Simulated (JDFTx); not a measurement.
# CoO (Fm-3m) in JDFTx: further runs

The runs below take CoO through equation of state, with PBEsol.

All numbers are computed with JDFTx 1.7.0 (patched build); they aren't measurements. Logs are shortened: lines on timing, memory, paths and dates and some standing lists are left out, and cuts for length are marked. The log counts tension as positive stress, the text compression.

### 1 The structure

The structure is cubic, space group Fm-3m (No. 225). Conventional cell: a = 4.263 Å, b = 4.263 Å, c = 4.263 Å, α = 90.00°, β = 90.00°, γ = 90.00°. Around Co (site symmetry m-3m) lie 6 O at 2.13 Å. O (site symmetry m-3m) has 6 Co at 2.13 Å as nearest neighbours.

### 2 Equation of state, PBEsol, collinear spin, ferromagnetic start, 9.10 Å³/atom (volume scaled by 0.94)

CoO.in reads:

```
lattice Face-Centered Cubic 7.8914501520
coords-type Lattice
ion Co     0.0000000000     0.0000000000     0.0000000000 1
ion O      0.5000000000     0.5000000000     0.5000000000 1

ion-species pseudo/Co.upf
ion-species pseudo/O.upf
elec-cutoff 48 384
elec-ex-corr gga-PBEsol
kpoint-folding 11 11 11
elec-smearing Fermi 0.0018374661
elec-n-bands 19
spintype z-spin
initial-magnetic-moments Co 2
elec-initial-magnetization 2 no
electronic-SCF nIterations 100 energyDiffThreshold 1e-09
electronic-minimize nIterations 30 energyDiffThreshold 1e-7
forces-output-coords Cartesian

dump-name run.$VAR
dump End Ecomponents EigStats BandEigs Kpoints Forces Stress
```

Potentials or basis: PseudoDojo-SR-PBEsol-0.4.1-standard with smoothed tails.

Command:

```console
> jdftx -c 1 -i CoO.in -o CoO.out
```

What it wrote:

```text
*************** JDFTx 1.7.0 (patched build) ***************

Input parsed successfully to the following command list (including defaults):
[... the input with its defaults ...]

---------- Setting up symmetries ----------

Found 48 point-group symmetries of the bravais lattice
Found 48 space-group symmetries with basis
Applied RMS atom displacement 0 bohrs to make symmetries exact.

---------- Initializing the Grid ----------
R =
[            0      3.94573      3.94573  ]
[      3.94573            0      3.94573  ]
[      3.94573      3.94573            0  ]
unit cell volume = 122.86
G =
[  -0.796202   0.796202   0.796202  ]
[   0.796202  -0.796202   0.796202  ]
[   0.796202   0.796202  -0.796202  ]
Minimum fftbox size, Smin = [  52  52  52  ]
Chosen fftbox size, S = [  54  54  54  ]

---------- Initializing tighter grid for wavefunction operations ----------
R =
[            0      3.94573      3.94573  ]
[      3.94573            0      3.94573  ]
[      3.94573      3.94573            0  ]
unit cell volume = 122.86
G =
[  -0.796202   0.796202   0.796202  ]
[   0.796202  -0.796202   0.796202  ]
[   0.796202   0.796202  -0.796202  ]
Minimum fftbox size, Smin = [  36  36  36  ]
Chosen fftbox size, S = [  36  36  36  ]

---------- Exchange Correlation functional ----------
Initalized PBEsol GGA exchange.
Initalized PBEsol GGA correlation.

---------- Setting up pseudopotentials ----------
Width of ionic core gaussian charges (only for fluid interactions / plotting) set to 0

Reading pseudopotential file 'pseudo/Co.upf':
  'Co' pseudopotential, 'PBESOL' functional
  Generated using ONCVPSP code by D. R. Hamann
  17 valence electrons, 4 orbitals, 6 projectors, 1001 radial grid points, with lMax = 2
    3S    l: 0   occupation:  2.0   eigenvalue: -3.753490
    3P    l: 1   occupation:  6.0   eigenvalue: -2.407467
    3D    l: 2   occupation:  7.0   eigenvalue: -0.302441
    4S    l: 0   occupation:  2.0   eigenvalue: -0.201732
  Core radius for overlap checks: 1.60 bohrs.

Reading pseudopotential file 'pseudo/O.upf':
  'O' pseudopotential, 'PBESOL' functional
  Generated using ONCVPSP code by D. R. Hamann
  6 valence electrons, 2 orbitals, 5 projectors, 936 radial grid points, with lMax = 2
    2S    l: 0   occupation:  2.0   eigenvalue: -0.874950
    2P    l: 1   occupation:  4.0   eigenvalue: -0.329796
  Core radius for overlap checks: 1.39 bohrs.

Initialized 2 species with 2 total atoms.

Folded 1 k-points by 11x11x11 to 1331 k-points.

---------- Setting up k-points, bands, fillings ----------
Reduced to 56 k-points under symmetry.
Computing the number of bands and number of electrons
Calculating initial fillings.
nElectrons:  23.000000   nBands: 19   nStates: 112

----- Setting up reduced wavefunction bases (one per k-point) -----
average nbasis = 1951.380 , ideal nbasis = 1951.490

---------- Setting up ewald sum ----------
Optimum gaussian width for ewald sums = 1.792080 bohr.
Real space sum over 1331 unit cells with max indices [  5  5  5  ]
Reciprocal space sum over 2197 terms with max indices [  6  6  6  ]

---------- Allocating electronic variables ----------
Initializing wave functions:  linear combination of atomic orbitals
Note: number of bands (19) exceeds available atomic orbitals (14)
Co (M=2) pseudo-atom majority spin occupations:   s ( 1 0.5 )  p ( 3 )  d ( 5 )
Co (M=2) pseudo-atom minority spin occupations:   s ( 1 0 )  p ( 3 )  d ( 3.5 )
O pseudo-atom occupations:   s ( 2 )  p ( 4 )
	FillingsUpdate:  mu: +1.198943793  nElectrons: 23.000000  magneticMoment: [ Abs: 0.14730  Tot: +0.14643 ]
LCAOMinimize: Iter:   0  F: -149.7576996313608788  |grad|_K:  1.935e-02  alpha:  1.000e+00
	FillingsUpdate:  mu: +1.158443456  nElectrons: 23.000000  magneticMoment: [ Abs: 0.13329  Tot: +0.13329 ]
LCAOMinimize: Iter:   1  F: -155.0953631609643821  |grad|_K:  1.578e-02  alpha:  3.193e-01  linmin: -1.874e-01  cgtest:  5.163e-01
	FillingsUpdate:  mu: +0.612654816  nElectrons: 23.000000  magneticMoment: [ Abs: 2.01588  Tot: +2.01588 ]
[... 27 lines of inner loops ...]
LCAOMinimize: Iter:  12  F: -158.3367066581045037  |grad|_K:  5.440e-06  alpha:  2.761e-01  linmin: -8.442e-06  cgtest: -5.303e-04
	FillingsUpdate:  mu: +0.578798230  nElectrons: 23.000000  magneticMoment: [ Abs: 2.87179  Tot: +2.86246 ]
LCAOMinimize: Iter:  13  F: -158.3367071394052630  |grad|_K:  1.190e-06  alpha:  8.051e-01  linmin:  1.182e-03  cgtest: -4.784e-03
LCAOMinimize: Converged (|Delta F|<1.000000e-06 for 2 iters).

-------- Electronic minimization -----------
Will mix electronic density at each iteration.
	FillingsUpdate:  mu: +0.578798230  nElectrons: 23.000000  magneticMoment: [ Abs: 2.87179  Tot: +2.86246 ]
	FillingsUpdate:  mu: +0.576889723  nElectrons: 23.000000  magneticMoment: [ Abs: 2.87179  Tot: +2.86246 ]
SCF: Cycle:  0   F: -158.359941460052937   dF: -2.323e-02   |Residual|: 7.416e-02   |deigs|: 7.436e-02
	FillingsUpdate:  mu: +0.560796397  nElectrons: 23.000000  magneticMoment: [ Abs: 2.87489  Tot: +2.85992 ]
SCF: Cycle:  1   F: -158.362466207881482   dF: -2.525e-03   |Residual|: 1.896e-02   |deigs|: 1.650e-02
	FillingsUpdate:  mu: +0.562221998  nElectrons: 23.000000  magneticMoment: [ Abs: 2.85378  Tot: +2.83837 ]
SCF: Cycle:  2   F: -158.362568126752819   dF: -1.019e-04   |Residual|: 1.741e-02   |deigs|: 2.553e-03
	FillingsUpdate:  mu: +0.561537967  nElectrons: 23.000000  magneticMoment: [ Abs: 2.87518  Tot: +2.86028 ]
SCF: Cycle:  3   F: -158.362692294707415   dF: -1.242e-04   |Residual|: 5.233e-03   |deigs|: 1.084e-03
	FillingsUpdate:  mu: +0.561946870  nElectrons: 23.000000  magneticMoment: [ Abs: 2.88783  Tot: +2.87075 ]
SCF: Cycle:  4   F: -158.362697097284070   dF: -4.803e-06   |Residual|: 1.696e-03   |deigs|: 3.980e-04
	FillingsUpdate:  mu: +0.561948960  nElectrons: 23.000000  magneticMoment: [ Abs: 2.88848  Tot: +2.87137 ]
SCF: Cycle:  5   F: -158.362697099263926   dF: -1.980e-09   |Residual|: 1.001e-03   |deigs|: 1.358e-04
	FillingsUpdate:  mu: +0.561955991  nElectrons: 23.000000  magneticMoment: [ Abs: 2.88559  Tot: +2.86881 ]
SCF: Cycle:  6   F: -158.362697360596570   dF: -2.613e-07   |Residual|: 3.234e-04   |deigs|: 1.759e-03
	FillingsUpdate:  mu: +0.562004810  nElectrons: 23.000000  magneticMoment: [ Abs: 2.88499  Tot: +2.86819 ]
SCF: Cycle:  7   F: -158.362697386146351   dF: -2.555e-08   |Residual|: 1.148e-04   |deigs|: 7.734e-04
	FillingsUpdate:  mu: +0.561992061  nElectrons: 23.000000  magneticMoment: [ Abs: 2.88522  Tot: +2.86843 ]
SCF: Cycle:  8   F: -158.362697391464280   dF: -5.318e-09   |Residual|: 5.426e-05   |deigs|: 1.701e-04
	FillingsUpdate:  mu: +0.561989907  nElectrons: 23.000000  magneticMoment: [ Abs: 2.88514  Tot: +2.86836 ]
SCF: Cycle:  9   F: -158.362697391961831   dF: -4.976e-10   |Residual|: 1.666e-05   |deigs|: 8.917e-05
	FillingsUpdate:  mu: +0.561991706  nElectrons: 23.000000  magneticMoment: [ Abs: 2.88511  Tot: +2.86833 ]
SCF: Cycle: 10   F: -158.362697392085863   dF: -1.240e-10   |Residual|: 3.468e-06   |deigs|: 6.013e-05
SCF: Converged (|Delta E|<1.000000e-09 for 2 iters).

Setting wave functions to eigenvectors of Hamiltonian

# Stress tensor in Cartesian coordinates [Eh/a0^3]:
[  2.16601e-05            0            0  ]
[            0  2.16601e-05            0  ]
[            0            0  2.16601e-05  ]

# Ionic positions in lattice coordinates:
ion Co   0.000000000000000   0.000000000000000   0.000000000000000 1
ion O   0.500000000000000   0.500000000000000   0.500000000000000 1

# Forces in Cartesian coordinates:
force Co  -0.000000000000000   0.000000000000000  -0.000000000000000 1
force O   0.000000000000000  -0.000000000000000   0.000000000000000 1

# Energy components:
   Eewald =     -108.4962617524653581
       EH =       44.2803607755955966
     Eloc =     -130.4710361391339291
      Enl =      -21.8379238363330543
      Exc =      -31.9704072477101029
 Exc_core =       10.9079079821543949
       KE =       79.2257966279031791
-------------------------------------
     Etot =     -158.3615635899892879
       TS =        0.0011338020965627
-------------------------------------
        F =     -158.3626973920858632

IonicMinimize: Iter:   0  F: -158.362697392085863  |grad|_K:  1.017e-41
IonicMinimize: Converged (|grad|_K<1.000000e-04).

#--- Lowdin population analysis ---
# oxidation-state Co +1.087
# magnetic-moments Co +2.483
# oxidation-state O -0.961
# magnetic-moments O +0.392

Dumping 'run.eigStats' ...
	eMin: -2.981757 at state 0 ( [ +0.000000 +0.000000 +0.000000 ] spin 1 )
	HOMO: +0.561561 at state 83 ( [ +0.000000 +0.272727 -0.454545 ] spin -1 )
	mu  : +0.561992
	LUMO: +0.562071 at state 101 ( [ +0.090909 +0.272727 -0.181818 ] spin -1 )
	eMax: +1.643933 at state 86 ( [ +0.000000 +0.363636 +0.363636 ] spin -1 )
	HOMO-LUMO gap: +0.000510
	Optical gap  : +0.000676 at state 101 ( [ +0.090909 +0.272727 -0.181818 ] spin -1 )
Done!
```

Run time: 2.9 min. Hardware: 1 thread of Intel Xeon Platinum 8375C at 2.90GHz (Ice Lake), shared host; peak memory 0.22 GiB.

Results:

```yaml
Free_energy: -4309.2685 eV
Pressure: -0.6 GPa
Band_gap_on_the_k_mesh: none (metal or under the smearing width)
Net_moment: 2.87 μB per cell
Absolute_moment: 2.89 μB per cell
Site_moments: Co +2.48; O +0.39 μB
Loewdin_charges: Co +1.09; O -0.96 e
```

Caveat: a cell with one magnetic atom can't hold antiferromagnetic order, which such compounds often take; semilocal functionals often make such compounds metallic where correlation or magnetic order opens a gap, which also shifts bond lengths.

### 3 Equation of state, PBEsol, collinear spin, ferromagnetic start, 9.30 Å³/atom (volume scaled by 0.96)

Edit CoO.in of step 2 so:

```diff
@@ -1,2 +1,2 @@
-lattice Face-Centered Cubic 7.8914501520
+lattice Face-Centered Cubic 7.9470255758
 coords-type Lattice
@@ -20,2 +20,2 @@
 dump-name run.$VAR
-dump End Ecomponents EigStats BandEigs Kpoints Forces Stress
+dump End Ecomponents EigStats BandEigs Kpoints Forces Stress ElecDensity Dtot
```

Potentials or basis: PseudoDojo-SR-PBEsol-0.4.1-standard with smoothed tails.

Command:

```console
> jdftx -c 1 -i CoO.in -o CoO.out
```

It took 3.2 min on 1 thread of Intel Xeon Platinum 8375C at 2.90GHz (Ice Lake), shared host; peak memory 0.22 GiB.

Results (log left out):

```
Free energy            : -4309.2626 eV
Pressure               : -4.4 GPa
Band gap on the k mesh : none (metal or under the smearing width)
Net moment             : 2.92 μB per cell
Absolute moment        : 2.94 μB per cell
Site moments           : Co +2.52; O +0.41 μB
Loewdin charges        : Co +1.09; O -0.97 e
```

Caveat: a cell with one magnetic atom can't hold antiferromagnetic order, which such compounds often take; semilocal functionals often make such compounds metallic where correlation or magnetic order opens a gap, which also shifts bond lengths.

### 4 Equation of state, PBEsol, collinear spin, ferromagnetic start, 9.49 Å³/atom (volume scaled by 0.98)

Edit CoO.in of step 3 so:

```diff
@@ -1,2 +1,2 @@
-lattice Face-Centered Cubic 7.9470255758
+lattice Face-Centered Cubic 8.0018343805
 coords-type Lattice
```

Command:

```console
> jdftx -c 1 -i CoO.in -o CoO.out
```

Wall time 4.7 min (1 thread of Intel Xeon Platinum 8375C at 2.90GHz (Ice Lake), shared host); peak memory 0.23 GiB.

The run converged. Its results:

```
Free energy            : -4309.2479 eV
Pressure               : -7.8 GPa
Band gap on the k mesh : none (metal or under the smearing width)
Net moment             : 2.96 μB per cell
Absolute moment        : 2.98 μB per cell
Site moments           : Co +2.56; O +0.41 μB
Loewdin charges        : Co +1.10; O -0.97 e
```

Caveat: a cell with one magnetic atom can't hold antiferromagnetic order, which such compounds often take; semilocal functionals often make such compounds metallic where correlation or magnetic order opens a gap, which also shifts bond lengths.

### 5 Equation of state, PBEsol, collinear spin, ferromagnetic start, 9.68 Å³/atom

Edit CoO.in of step 4 so:

```diff
@@ -1,2 +1,2 @@
-lattice Face-Centered Cubic 8.0018343805
+lattice Face-Centered Cubic 8.0559024693
 coords-type Lattice
```

Command:

```console
> jdftx -c 1 -i CoO.in -o CoO.out
```

Wall time 3.4 min (1 thread of Intel Xeon Platinum 8375C at 2.90GHz (Ice Lake), shared host); peak memory 0.23 GiB.

Results (log left out):

```
Free energy            : -4309.2251 eV
Pressure               : -11.1 GPa
Band gap on the k mesh : none (metal or under the smearing width)
Net moment             : 2.98 μB per cell
Absolute moment        : 3.00 μB per cell
Site moments           : Co +2.57; O +0.42 μB
Loewdin charges        : Co +1.10; O -0.98 e
```

Caveat: a cell with one magnetic atom can't hold antiferromagnetic order, which such compounds often take; semilocal functionals often make such compounds metallic where correlation or magnetic order opens a gap, which also shifts bond lengths.

### 6 Equation of state, PBEsol, collinear spin, ferromagnetic start, 9.88 Å³/atom (volume scaled by 1.02)

Edit CoO.in of step 5 so:

```diff
@@ -1,2 +1,2 @@
-lattice Face-Centered Cubic 8.0559024693
+lattice Face-Centered Cubic 8.1092543715
 coords-type Lattice
```

Potentials or basis: PseudoDojo-SR-PBEsol-0.4.1-standard with smoothed tails.

Command:

```console
> jdftx -c 1 -i CoO.in -o CoO.out
```

Run time: 3.2 min. Hardware: 1 thread of Intel Xeon Platinum 8375C at 2.90GHz (Ice Lake), shared host; peak memory 0.23 GiB.

It converged, with:

```yaml
Free_energy: -4309.1947 eV
Pressure: -14.1 GPa
Band_gap_on_the_k_mesh: none (metal or under the smearing width)
Net_moment: 2.99 μB per cell
Absolute_moment: 3.01 μB per cell
Site_moments: Co +2.58; O +0.42 μB
Loewdin_charges: Co +1.11; O -0.98 e
```

Caveat: a cell with one magnetic atom can't hold antiferromagnetic order, which such compounds often take; semilocal functionals often make such compounds metallic where correlation or magnetic order opens a gap, which also shifts bond lengths.

### 7 Equation of state, PBEsol, collinear spin, ferromagnetic start, 10.07 Å³/atom (volume scaled by 1.04)

Edit CoO.in of step 6 so:

```diff
@@ -1,2 +1,2 @@
-lattice Face-Centered Cubic 8.1092543715
+lattice Face-Centered Cubic 8.1619133428
 coords-type Lattice
```

Command:

```console
> jdftx -c 1 -i CoO.in -o CoO.out
```

Run time: 3.4 min. Hardware: 1 thread of Intel Xeon Platinum 8375C at 2.90GHz (Ice Lake), shared host; peak memory 0.24 GiB.

It converged, with:

```yaml
Free_energy: -4309.1573 eV
Pressure: -16.8 GPa
Band_gap_on_the_k_mesh: none (metal or under the smearing width)
Net_moment: 3.00 μB per cell
Absolute_moment: 3.02 μB per cell
Site_moments: Co +2.59; O +0.41 μB
Loewdin_charges: Co +1.11; O -0.98 e
```

Caveat: a cell with one magnetic atom can't hold antiferromagnetic order, which such compounds often take; semilocal functionals often make such compounds metallic where correlation or magnetic order opens a gap, which also shifts bond lengths.

### 8 Equation of state, PBEsol, collinear spin, ferromagnetic start, 10.27 Å³/atom (volume scaled by 1.06)

Edit CoO.in of step 7 so:

```diff
@@ -1,2 +1,2 @@
-lattice Face-Centered Cubic 8.1619133428
+lattice Face-Centered Cubic 8.2139014539
 coords-type Lattice
```

Command:

```console
> jdftx -c 1 -i CoO.in -o CoO.out
```

Wall time 3.8 min (1 thread of Intel Xeon Platinum 8375C at 2.90GHz (Ice Lake), shared host); peak memory 0.24 GiB.

Results (log left out):

```yaml
Free_energy: -4309.1137 eV
Pressure: -19.3 GPa
Band_gap_on_the_k_mesh: none (metal or under the smearing width)
Net_moment: 3.00 μB per cell
Absolute_moment: 3.02 μB per cell
Site_moments: Co +2.59; O +0.41 μB
Loewdin_charges: Co +1.11; O -0.98 e
```

Caveat: a cell with one magnetic atom can't hold antiferromagnetic order, which such compounds often take; semilocal functionals often make such compounds metallic where correlation or magnetic order opens a gap, which also shifts bond lengths.

### 9 Equation of state, PBEsol, collinear spin, ferromagnetic start

Potentials or basis: PseudoDojo-SR-PBEsol-0.4.1-standard with smoothed tails.

This step only gathers the single runs of the series.

Results:

- Equilibrium volume: 9.08 Å³/atom (rough: see the caveat)
- Bulk modulus: 187 GPa (rough)

Energy against volume, from the lowest point:
```tsv
volume (Å³/atom)	energy (meV/atom)
9.103	0.00
9.297	2.98
9.490	10.31
9.684	21.72
9.878	36.92
10.071	55.60
10.265	77.39
```

Caveat: the minimum lies near or beyond the end of the volumes run; the fit is doubtful: noisy points or a state that changes with volume.
